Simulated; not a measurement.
## Pb: the effect of functional

Crystal: Pb.

```
Pb
1.0
     0.00000    3.50645    3.50645
     3.50645    0.00000    3.50645
     3.50645    3.50645    0.00000
Pb
2
Direct
  0.25000 0.25000 0.25000
  0.00000 0.00000 0.00000
```

This isn't the form of Pb at room conditions, which is fcc.

The cell isn't the ideal one: volume scaled by 1.06.

Alike in all runs:

- Program: an electronic-structure code
- Task: single point
- Potentials or basis: all-electron LAPW, scalar-relativistic
- Cutoff: 221 eV (chosen from the basis error)
- Basis error allowed: 0.001 eV/atom
- k mesh: 7 × 7 × 7
- Occupations: fermi-dirac, width 0.05 eV
- Spin: no spin polarisation

Question: One run gave: pressure -2.2 GPa. Which functional did it use?
A. r2SCAN
B. PBEsol
C. LDA

Answer: C.

| functional | pressure (GPa) |
| --- | --- |
| LDA | -2.2 |
| PBEsol | -1.2 |
| r2SCAN | -0.7 |

Cost: 3 timed runs behind this (inputs of 2 atoms) took 36 to 79 s of wall time each, on one thread of Intel Xeon at 2.5 GHz (Skylake/Cascade Lake). The hosts were shared with other jobs. The program was a development build.
